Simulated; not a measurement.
# ZrH: zone-centre modes

All numbers below come from DFT PBE, scalar-relativistic, plane waves, PAW. Settings: 420 eV plane-wave cutoff, Γ-centred 14×14×8 mesh, Fermi-Dirac smearing of 0.15 eV. No spin polarisation. Phonons by linear response, acoustic sum rule imposed.

The cell, relaxed at this level:
```yaml
crystal:
  lattice:
    - [3.23470, 0.00000, 0.00000]
    - [0.00000, 3.23470, 0.00000]
    - [0.00000, 0.00000, 5.01985]
  atoms:
    - { symbol: Zr, position: [0.00000, 0.50000, 0.00000] }
    - { symbol: Zr, position: [0.50000, 0.00000, 0.50000] }
    - { symbol: H, position: [0.00000, 0.00000, 0.75000] }
    - { symbol: H, position: [0.00000, 0.00000, 0.25000] }
```

In a metal, frequencies and elastic constants depend on the k mesh and the smearing, soft modes and shear constants most.

Optical modes at Γ; i marks an imaginary frequency:
```tsv
frequency (cm⁻¹)	degeneracy
140	2
184	1
1164	2
1195	1
1231	2
1300	1
```

All 9 optical modes at Γ are real: no displacement of atoms at fixed cell lowers the energy to second order. Strains and modes at other wave vectors aren't tested by this run.

The PBE phonon run behind this needed 84 s of wall time on one thread (processor not recorded). The program was a development build.
